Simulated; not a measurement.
# A two-dimensional sheet of SnSeS: a line through a two-coordinate scan, part 2 of 2

Aim: follow the energy of a two-dimensional sheet of SnSeS (3 atoms in the cell) along one coordinate, thickness: height of S3 above Se1, all heights scaled alike, with the other held at lattice constant a of the sheet (both vectors scaled alike) = 3.808 Å.

DFT PBE+D3(BJ), scalar-relativistic, plane waves, PAW.

### 7 Point (3.808 Å, 3.151 Å)

input.yaml

```yaml
crystal:
  lattice:
    - [3.808, 0.0, 0.0]
    - [-1.904, 3.2978247376, 0.0]
    - [0.0, 0.0, 32.1457782721]
  atoms:
    - { symbol: Se, position: [0.0, 0.0, 0.4509251558] }
    - { symbol: Sn, position: [0.3333333333, 0.6666666667, 0.502437973] }
    - { symbol: S, position: [0.6666666667, 0.3333333333, 0.5489473587] }
  periodic: [true, true, false]
basis:
  ecutwfc: 420
kpoints:
  mp_grid: { grid: [9, 9, 1] }
hamiltonian:
  xc: pbe
  dispersion: d3bj
scf:
  occupations: { method: gaussian, width: 0.02 }
output:
  forces: true
  stress: true
  eigenvalues: true
  write_density: true
  write_potential: true
  elf: true
  volumetric_format: npy
```

On the command line:

```sh
$ dft run input.yaml --threads 1 --pin off --max-ram 3072MiB --backend cpu --events-out ev --progress --plain --runs-dir out
```

The program printed (excerpt; [...] marks lines left out):

```text
[...]
WARN: The input density's exchange-correlation potential varies sharply where the density is thin. Do not read a vacuum level from v_tot or v_xc, or from such a field of the output density. On a cell that repeats whose density bears no net charge and no dipole along the vacuum's axis use [...]
SCF converged after 8 iterations
Free energy (F): -12397.064628 eV
[...]
E sigma→0 (E₀):  -12397.064628 eV
Fermi energy:    -5.744547 eV
[...]
--- Forces (eV/Å), atoms counted from 1 ---
  atom   1  Se     0.00000000    -0.00000000     0.51767285
  atom   2  Sn    -0.00000000    -0.00000000    -0.03677909
  atom   3  S     -0.00000000     0.00000000    -0.48086694
[...]
--- 2D stress c σ (N/m, compression-positive) ---
       -2.050663       0.000000       0.000000
       -0.000000      -2.050663       0.000000
        0.000000       0.000000       0.000000
  P = ½ c Tr σ = -2.0507 N/m
--- Band table (eV; the first three rows and the last of 12) ---
  k-point 0: bands = ["-52.7786", "-52.7786", "-52.7621", "-52.7621", "-52.7555", "-27.3419", "-27.3419", "-27.3112", "-27.2974", "-27.2974", "-19.4865", "-18.1530", "-11.6749", "-7.3479", "-7.0598", "-7.0598", "-6.1842", "-6.1842", "-4.6881", "-2.9542", "-1.4677", "-1.4677"]
[...]
```

Run time: 15 s. Hardware: 1 thread of Arm Neoverse V2, shared host; peak memory 0.51 GiB.

From the log: gap on the mesh 0.88 eV; ionisation potential 6.36 eV (top face), 6.01 eV (bottom face); electron affinity 5.48 eV (top face), 5.13 eV (bottom face).

Density in a lattice plane of the grid's cell (edges 3.81 and 32.15 Å, at 0.000 of the third edge), which holds Se.

Ten even steps from ' ' (0.00 e/Å³) to '@' (41.03 e/Å³):
```
            
            
            
            
            
            
            
            
            
            
@@          
            
            
            
            
            
            
            
            
            
```
Columns run along the first of these edges and rows up along the second, over one cell in 6 and 20 even steps from the bottom left corner. Atoms in the plane (fractional): Se at (0.00, 0.45).

ELF in the same plane.

Values, 12 rows by 6 columns:
```
0.00 0.00 0.00 0.00 0.00 0.00
0.00 0.00 0.00 0.00 0.00 0.00
0.00 0.00 0.00 0.00 0.00 0.00
0.00 0.00 0.00 0.00 0.00 0.00
0.00 0.04 0.37 0.59 0.37 0.04
0.28 0.24 0.23 0.24 0.23 0.24
0.86 0.82 0.43 0.02 0.43 0.82
0.00 0.00 0.00 0.00 0.00 0.00
0.00 0.00 0.00 0.00 0.00 0.00
0.00 0.00 0.00 0.00 0.00 0.00
0.00 0.00 0.00 0.00 0.00 0.00
0.00 0.00 0.00 0.00 0.00 0.00
```
Columns run along the first of these edges and rows up along the second, over one cell in 6 and 12 even steps from the bottom left corner. Atoms in the plane (fractional): Se at (0.00, 0.45).

Both are smooth fields of the valence electrons: close to the nuclei they are not physical.

The highest ELF values outside the cores: 0.94 beside S, off the lines to its neighbours, 0.9 Å from S; 0.88 in the shell around S, 0.8 Å from S; 0.87 beside Se, off the lines to its neighbours, 0.9 Å from Se.

### 8 The run at (3.808 Å, 3.217 Å)

input.yaml

```yaml
crystal:
  lattice:
    - [3.808, 0.0, 0.0]
    - [-1.904, 3.2978247376, 0.0]
    - [0.0, 0.0, 32.1457782721]
  atoms:
    - { symbol: Se, position: [0.0, 0.0, 0.4498985824] }
    - { symbol: Sn, position: [0.3333333333, 0.6666666667, 0.5024903733] }
    - { symbol: S, position: [0.6666666667, 0.3333333333, 0.5499739321] }
  periodic: [true, true, false]
basis:
  ecutwfc: 420
kpoints:
  mp_grid: { grid: [9, 9, 1] }
hamiltonian:
  xc: pbe
  dispersion: d3bj
scf:
  occupations: { method: gaussian, width: 0.02 }
output:
  forces: true
  stress: true
  eigenvalues: true
```

On the command line:

```sh
$ dft run input.yaml --threads 1 --pin off --max-ram 3072MiB --backend cpu --events-out ev --progress --plain --runs-dir out
```

The program printed (excerpt; [...] marks lines left out):

```text
Warning: RAYON_NUM_THREADS=1 ignored (pool sized by the plan → 1); use --threads N
[...]
[... 5 set-up lines as earlier in the session ...]
[...]
Crystal: 3 atoms, lattice volume = 403.690 Å³
Basis set: ecut = 420 eV, 7883 PW (Γ), exchange–correlation on 54×54×432 points (8 copies of the dense FFT grid, shifted against one another)
Bands: 22, of which v1, the nominal top of the filled ones, is band 18 counted from 1 (17 counted from 0)
[... 2 set-up lines as earlier in the session ...]
k-points: 12 of 81 (time reversal used)
[...]
SCF iter   1: F=—  HF=-12397.031501 eV  |F-HF|=—  |Δ(HF+E_count)|=         —  Δρ=1.47e-3  dr2=9.37e-2  ethr=1.77e-3  ⟨swp⟩=15.6  Hψ=2168  notcnv=0
[...]
SCF iter   8: F=-12397.022189 eV  HF=-12397.022189 eV  |F-HF|=6.70e-9  |Δ(HF+E_count)|=   4.12e-7  Δρ=2.36e-6  dr2=4.08e-8  ethr=2.78e-10  ⟨swp⟩=10.0  Hψ=1381  notcnv=0
[...]
SCF converged after 8 iterations
Free energy (F): -12397.022189 eV
[...]
E sigma→0 (E₀):  -12397.022189 eV
Fermi energy:    -5.719611 eV
[...]
--- Forces (eV/Å), atoms counted from 1 ---
  atom   1  Se     0.00000000    -0.00000000     0.81137729
  atom   2  Sn    -0.00000000    -0.00000000    -0.05923969
  atom   3  S     -0.00000000     0.00000000    -0.75212207
[...]
--- 2D stress c σ (N/m, compression-positive) ---
       -2.413827       0.000000       0.000000
        0.000000      -2.413827       0.000000
        0.000000       0.000000       0.000000
  P = ½ c Tr σ = -2.4138 N/m
--- Band table (eV; the first three rows and the last of 12) ---
[... band rows left out ...]
[...]
```

It took 11 s on 1 thread of Arm Neoverse V2, shared host; peak memory 0.51 GiB.

From the log: gap on the mesh 0.75 eV; ionisation potential 6.27 eV (top face), 5.92 eV (bottom face); electron affinity 5.52 eV (top face), 5.16 eV (bottom face).

### 9 Point (3.808 Å, 3.284 Å)

input.yaml

```yaml
crystal:
  lattice:
    - [3.808, 0.0, 0.0]
    - [-1.904, 3.2978247376, 0.0]
    - [0.0, 0.0, 32.1457782721]
  atoms:
    - { symbol: Se, position: [0.0, 0.0, 0.4488564549] }
    - { symbol: Sn, position: [0.3333333333, 0.6666666667, 0.5025435675] }
    - { symbol: S, position: [0.6666666667, 0.3333333333, 0.5510160596] }
  periodic: [true, true, false]
basis:
  ecutwfc: 420
kpoints:
  mp_grid: { grid: [9, 9, 1] }
hamiltonian:
  xc: pbe
  dispersion: d3bj
scf:
  occupations: { method: gaussian, width: 0.02 }
output:
  forces: true
  stress: true
  eigenvalues: true
```

On the command line:

```sh
$ dft run input.yaml --threads 1 --pin off --max-ram 3072MiB --backend cpu --events-out ev --progress --plain --runs-dir out
```

The program printed (excerpt; [...] marks lines left out):

```text
[...]
SCF converged after 8 iterations
Free energy (F): -12396.960536 eV
[...]
E sigma→0 (E₀):  -12396.960536 eV
Fermi energy:    -5.696931 eV
[...]
--- Forces (eV/Å), atoms counted from 1 ---
  atom   1  Se     0.00000000    -0.00000000     1.09025127
  atom   2  Sn    -0.00000000    -0.00000000    -0.07576140
  atom   3  S     -0.00000000     0.00000000    -1.01448709
[...]
--- 2D stress c σ (N/m, compression-positive) ---
       -2.719157       0.000000       0.000000
        0.000000      -2.719157       0.000000
        0.000000       0.000000       0.000000
  P = ½ c Tr σ = -2.7192 N/m
--- Band table (eV; the first three rows and the last of 12) ---
  k-point 0: bands = ["-52.7440", "-52.7440", "-52.7421", "-52.7421", "-52.7412", "-27.3028", "-27.3028", "-27.2669", "-27.2547", "-27.2547", "-19.2434", "-18.0767", "-11.8148", "-7.4523", "-6.8853", "-6.8853", "-6.0072", "-6.0072", "-4.7152", "-2.8100", "-1.3869", "-1.3869"]
[...]
```

Wall time 11 s (1 thread of Arm Neoverse V2, shared host); peak memory 0.51 GiB.

This gives gap on the mesh 0.62 eV (a mesh can miss band crossings, so it may be none).

### 10 Changing settings: occupations.method tetrahedron, dr2_threshold 1.0e-06, width left out

input.yaml, as its differences from that of step 9:

```diff
@@ -18,6 +18,7 @@
 scf:
-  occupations: { method: gaussian, width: 0.02 }
+  occupations: { method: tetrahedron }
+  convergence: { dr2_threshold: 1.0e-06 }
 output:
   forces: true
+  eigenvalues: true
   stress: true
-  eigenvalues: true
```

On the command line:

```sh
$ dft run input.yaml --threads 1 --pin off --max-ram 3072MiB --backend cpu --events-out ev --progress --plain --runs-dir out
```

The program printed (excerpt; [...] marks lines left out):

```text
Warning: output.forces, output.stress, relax.cell or npt_langevin: where a Kohn–Sham band that disperses or a degenerate level is filled in part under the method tetrahedron, the forces or the stress that this run publishes need not agree with its energy (scf.occupations.method in the [...]
Warning: scf.convergence.dr2_threshold = 1e-6 eV is looser than this run's default, which is 1e-7 eV or tighter. The error in the forces grows as the threshold's square root, so leave the key out unless less accurate forces are enough
Warning: output.stress: scf.convergence.dr2_threshold = 1e-6 eV is looser than the 3e-10 eV advised for a printed stress (1e-10 eV for each atom of the cell: 3). What an SCF threshold leaves in a stress goes as its square root, and in the free energy as the threshold itself, and one [...]
Warning: RAYON_NUM_THREADS=1 ignored (pool sized by the plan → 1); use --threads N
[...]
[... 5 set-up lines as earlier in the session ...]
[...]
Crystal: 3 atoms, lattice volume = 403.690 Å³
[...]
Bands: 22, of which v1, the nominal top of the filled ones, is band 18 counted from 1 (17 counted from 0)
[... 2 set-up lines as earlier in the session ...]
k-points: 12 of 81 (time reversal used)
[...]
SCF iter   1: F=—  HF=-12396.972085 eV  |F-HF|=—  |Δ(HF+E_count)|=         —  Δρ=1.64e-3  dr2=1.21e-1  ethr=1.77e-3  ⟨swp⟩=15.7  Hψ=2149  notcnv=0
[...]
SCF iter   7: F=-12396.960536 eV  HF=-12396.960535 eV  |F-HF|=3.56e-7  |Δ(HF+E_count)|=   9.79e-7  Δρ=5.47e-6  dr2=1.23e-7  ethr=2.78e-9  ⟨swp⟩=6.5  Hψ=1120  notcnv=0
[...]
SCF converged after 7 iterations
Stability not checked: this state was not tested for a lower state beside it, because cold or Methfessel-Paxton smearing, or corrected tetrahedra, fill the levels in a way that the test cannot read (fill_not_monotonic; see scf.lower_state_search)
Free energy (F): -12396.960536 eV
[...]
E sigma→0 (E₀):  -12396.960536 eV
Fermi energy:    -6.007004 eV
[...]
--- Forces (eV/Å), atoms counted from 1 ---
  atom   1  Se     0.00000000    -0.00000000     1.09034907
  atom   2  Sn    -0.00000000    -0.00000000    -0.07594806
  atom   3  S     -0.00000000     0.00000000    -1.01451158
[...]
--- 2D stress c σ (N/m, compression-positive) ---
       -2.719209       0.000000       0.000000
        0.000000      -2.719209       0.000000
        0.000000       0.000000       0.000000
  P = ½ c Tr σ = -2.7192 N/m
--- Band table (eV; the first three rows and the last of 12) ---
[... band rows left out ...]
[...]
```

Wall time 10 s (1 thread of Arm Neoverse V2, shared host); peak memory 0.5 GiB.

| run | ending | energy change | gap (eV) | force (eV/Å) | cycles | time |
| --- | --- | --- | --- | --- | --- | --- |
| step 9 | converged | 0 | 0.62 | 1.09 | 8 | 11 s |
| variant | converged | 0.0 meV/atom (σ→0) | 0.62 | 1.09 | 7 | 10 s |

The changed input (smearing and convergence setting) leaves the energy the same to the digits printed. Cost: 7 SCF cycles against 8.

### 11 The line in numbers

What follows sums up all 2 parts.

| thickness: height of S3 above Se1, all heights scaled alike (Å) | step | energy (meV/atom) | slope (meV/atom per Å) | band gap on the k-mesh (eV) |
| --- | --- | --- | --- | --- |
| 2.883 | 3 | 20 | −262 | 1.37 |
| 2.950 | 4 | 6 | −149 | 1.26 |
| 3.017 | 5 | 0 | −40 | 1.14 |
| 3.084 | 6 | 0.9 | 66 | 1.01 |
| 3.151 | 7 | 9 | 167 | 0.88 |
| 3.217 | 8 | 23 | 261 | 0.75 |
| 3.284 | 9 | 43 | 351 | 0.62 |

Energies count from the lowest point of the line. Slopes come from the forces (and the stress, where the cell changes), not from differences of energies.

| run | outcome |
| --- | --- |
| step 10, run with occupations.method tetrahedron, dr2_threshold 1.0e-06, width left out (against step 9) | 0.0 meV/atom |

What this shows: The lowest point of the line is at 3.017 Å. A fit to energies and slopes at the lowest point and its two neighbours puts the minimum at 3.0418 Å, with a curvature of about 1600 meV/atom per Å². The highest point computed, at 3.284 Å, lies 43 meV/atom above the lowest. This is one cut through a surface in two coordinates; the map's lowest point lies off it.

The gaps are Kohn-Sham values of a semilocal functional, not quasiparticle or optical gaps. Such gaps usually fall short of the measured ones.
